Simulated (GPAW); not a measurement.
MnAlGe:

```
Ge Mn Al
1.0
     3.91400    0.00000    0.00000
     0.00000    3.91400    0.00000
     0.00000    0.00000    5.93300
Ge Mn Al
2 2 2
Direct
  0.00000 0.50000 0.72000
  0.50000 0.00000 0.28000
  0.50000 0.50000 0.00000
  0.00000 0.00000 0.00000
  0.00000 0.50000 0.27300
  0.50000 0.00000 0.72700
```

Base run:

```yaml
Program: GPAW 26.7.0
Functional: PBEsol
Potentials_or_basis: PAW data sets generated in the run's folder for this functional
Cutoff: 600 eV
Basis: pw
k_mesh: 7 × 7 × 5
Occupations: fermi-dirac, width 0.05 eV
Spin: collinear spin, ferromagnetic start
Starting_moments: "[0.0, 0.0, 4.0, 4.0, 0.0, 0.0] μB"
```

Its results: pressure -5.0 GPa; net moment 3.43 μB per cell; site moments Ge -0.03; Mn +1.73; Al -0.02 μB; largest force 0.765 eV/Å.

The run is repeated on the same cell with these changes: k mesh from 7 × 7 × 5 to 5 × 5 × 3. What comes out?

Pressure -5.3 GPa; net moment 3.29 μB per cell; site moments Ge -0.03; Mn +1.68; Al -0.02 μB; largest force 0.680 eV/Å.

Not every run made on this cell is shown here.

Wall time of the runs with 6 atoms in the input: PBEsol single point, 3.3 min; PBEsol band structure, 5.8 min. They ran on one thread of Arm Neoverse V2. Each time covers all that its run computed. The hosts were shared with other jobs, which can slow a run.
